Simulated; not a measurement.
# OsO2 (P4_2/mnm): zero-pressure volume and bulk modulus with revPBE + D4

An exercise on one series of results from a longer session: the logs are not shown, and one member is left open.

Program: an electronic-structure code. Level of theory: DFT revPBE + D4 with U = 2 eV on Os 5d, scalar-relativistic, plane waves, PAW. These are calculated values, not measurements.

3 further runs of the same task are left out: 1 that didn't finish, 2 set aside as unsound or not needed. Runs told in other sessions of the task aren't counted.

### The starting structure

Symmetry: P4_2/mnm, No. 136, tetragonal system. The conventional cell has a = 4.497 Å, b = 4.497 Å, c = 3.188 Å, α = 90.00°, β = 90.00°, γ = 90.00°. Os (site symmetry mmm) is surrounded by 6 O at 1.95 to 2.02 Å. O (site symmetry m2m) has 3 Os at 1.95 to 2.02 Å in its first shell of neighbours.

Coordinates:

```cif
data_structure
_symmetry_space_group_name_H-M 'P 1'
_symmetry_Int_Tables_number 1
_cell_length_a 4.4972
_cell_length_b 4.4972
_cell_length_c 3.1883
_cell_angle_alpha 90.000
_cell_angle_beta 90.000
_cell_angle_gamma 90.000
_cell_volume 64.48
loop_
_atom_site_label
_atom_site_type_symbol
_atom_site_fract_x
_atom_site_fract_y
_atom_site_fract_z
_atom_site_occupancy
Os1 Os 0.00000 0.00000 0.00000 1
Os2 Os 0.50000 0.50000 0.50000 1
O1 O 0.30612 0.30612 0.00000 1
O2 O 0.19388 0.80612 0.50000 1
O3 O 0.69388 0.69388 0.00000 1
O4 O 0.80612 0.19388 0.50000 1
```

An earlier run on this cell at PBE+U (U_eff = 2 eV on Os 5d) gave 6.83 GPa at 10.747 Å³/atom (6×6×8 mesh), no gap, spin moments in the atoms' spheres Os 0.61, -0.61 μB. The cell is compressed at this level. The large moments point both ways and cancel.

The first run:

input.yaml reads:

```yaml
crystal:
  lattice:
    - [4.4971849976, 2.3515e-06, 0.0]
    - [2.3515e-06, 4.4971849976, 0.0]
    - [0.0, 0.0, 3.1883136163]
  atoms:
    - { symbol: Os, position: [0.0, 0.0, 0.0], spin: 0.68 }
    - { symbol: Os, position: [0.5, 0.5, 0.5], spin: -0.68 }
    - { symbol: O, position: [0.3061209588, 0.3061209588, 0.0] }
    - { symbol: O, position: [0.1938784541, 0.8061215459, 0.5] }
    - { symbol: O, position: [0.6938790412, 0.6938790412, 0.0] }
    - { symbol: O, position: [0.8061215459, 0.1938784541, 0.5] }
basis:
  ecutwfc: 420
  ecutrho_ratio: 4
kpoints:
  mp_grid: { grid: [6, 6, 8] }
hamiltonian:
  xc: revpbe
  dispersion: d4
  hubbard: { sites: [{ species: Os, l: d, u_eff: 2.0 }] }
scf:
  occupations: { method: gaussian, width: 0.05 }
  lower_state_search: "off"
output:
  forces: true
  stress: true
  eigenvalues: true
  populations: true
magnetization:
  spin_polarized: true
relax:
  f_tol: 0.02
  max_steps: 40
  cell: { stress_tol: 0.2, fix: [volume] }
checkpoint:
  read: start.run
  write: ck
  compress: false
  write_wavefunctions: false
  write_every: 100000
```

start.run holds the state of a PBE+U run on this cell.

On the command line:

```sh
$ dft run input.yaml --threads 4 --pin off --max-ram 8192MiB --backend cpu --events-out ev --progress --plain --runs-dir out
```

Among the steps run: At the given cell; Stepping to 10.962 Å³/atom; Stepping to 10.882 Å³/atom; Stepping to 10.865 Å³/atom; Volume × 0.98 of the new zero; Volume × 1.02 of the new zero; Volume × 0.96 of the new zero; Volume × 1.04 of the new zero.

One table of the session follows, with a row left open; its other results are not shown here.

It belongs to the step «Energy and pressure against volume». 

```
volume (Å³/atom)  energy (meV/atom)  pressure (GPa)
          10.430              15.44           11.84
          10.648                  ?               ?
          10.865               0.00            0.10
          11.082               2.76           -4.29
          11.300              11.59           -8.64
```

Q: Estimate the row for volume (Å³/atom) = 10.648 from the others.

Worked estimate for «energy (meV/atom)». A straight line through the neighbours (10.430, 15.44) and (10.865, 0.00) gives 15.44 + (0.00 − 15.44) × (10.648 − 10.430) / (10.865 − 10.430) = 7.70; a parabola fitted to 3 rows on both sides gives 4.20.

**Answer.** energy (meV/atom): 3.71; pressure (GPa): 5.60. In «energy (meV/atom)» the line misses by +3.99 and the parabola by +0.49.

Limits of these values: Warnings in the runs' records: filled band counts differ across k points, relaxed geometry near dispersion switch, dispersion switch in reach, symmetry narrowed by occupation matrices.

Cost: 9 of the runs behind this (inputs of 6 atoms) took 17 to 39 s of wall time each (median 32 s), on 4 threads of Arm Neoverse V1. For example: PBE+U fixed-volume relaxation, 23 s. The hosts were shared, so the times are rough. The program was a development build.
